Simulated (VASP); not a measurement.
HfCo:

```
Hf Co
1.0
     3.16400    0.00000    0.00000
     0.00000    3.16400    0.00000
     0.00000    0.00000    3.16400
Hf Co
1 1
Direct
  0.50000 0.50000 0.50000
  0.00000 0.00000 0.00000
```

```yaml
Program: VASP 6.6.1
Task: relaxation of cell and atoms
Functional: LAK
Potentials_or_basis: VASP PAW PBE potentials, release 64 (Hf_pv, Co)
Cutoff: 600 eV
k_mesh: 8 × 8 × 8
Occupations: methfessel-paxton, width 0.1 eV
Spin: collinear spin, ferromagnetic start
Starting_moments: "[0.0, 2.0] μB"
```

At the start: pressure 8.4 GPa; volume 15.84 Å³/atom.

Problem. Where does the relaxation end?

Solution. Over 3 steps the energy falls by 20.7 meV/atom and the volume is 16.68 Å³/atom (+5.3 %); space group Pm-3m (No. 221, to 0.05 Å); moment 0.94 μB per cell.

Step by step:
| step | energy change (eV) | largest force (eV/Å) | pressure (GPa) | volume (Å³) |
| --- | --- | --- | --- | --- |
| 1 | 0.0000 | 0.0000 | 8.40 | 31.67 |
| 2 | 0.0223 | 0.0000 | -8.38 | 35.63 |
| 3 | -0.0414 | 0.0000 | -0.08 | 33.36 |

Final structure:
```xyz
2
Lattice="3.2193 0.0000 0.0000 0.0000 3.2193 0.0000 0.0000 0.0000 3.2193" Properties=species:S:1:pos:R:3 pbc="T T T"
Hf    1.6096    1.6096    1.6096
Co    0.0000    0.0000    0.0000
```

Caveat: the PAW data sets were made with another functional, which shifts forces and pressure a little.

Run time: the LAK cell relaxation behind this (2 atoms in its input) took 10 min on one MPI rank of Intel Xeon Platinum 8259CL (Skylake/Cascade Lake). The command was `mpirun -np 1 vasp_std > vasp.out`. The host was shared with other jobs.
